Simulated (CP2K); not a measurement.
The system is HfS2.

```
Hf S
1.0
     3.63966    0.00000    0.00000
    -1.81983    3.15204    0.00000
     0.00000    0.00000    6.05556
Hf S
1 2
Direct
  0.00000 0.00000 0.00000
  0.33333 0.66667 0.23605
  0.66667 0.33333 0.76395
```

The cell is a database's computed one.

Program: CP2K 2026.2. Alike in all runs: task single point; potentials or basis POTENTIAL_UZH Hf GTH-PBE-q12, S GTH-PBE-q6; TZVP-MOLOPT-PBE-GTH basis; no spin polarisation; cell as given; k mesh 8 × 8 × 5; smearing fermi-dirac 0.05 eV.

Problem. Order these runs on this cell by their pressure, lowest first.
A. level LDA
B. level AM05
C. level OLYP

Solution. A (-3.1 GPa), B (-1.3 GPa), C (1.1 GPa).

Caveats: the potentials were made for another functional, which shifts forces and pressure; the basis of atomic orbitals isn't converged, which shifts pressures, moduli and gaps; this functional lacks dispersion, which binds the layers, so the pressure and a relaxed spacing across them are unreliable (some runs).

Wall-clock times with 3 atoms in the input: LDA single point, 34 s; AM05 single point, 36 s; OLYP single point, 38 s. They ran on one thread of Arm Neoverse V1. Launch command: `OMP_NUM_THREADS=1 cp2k.psmp -i hfs2_scf.inp -o hfs2_scf.out`. Each time covers all that its run computed. The hosts were shared with other jobs.
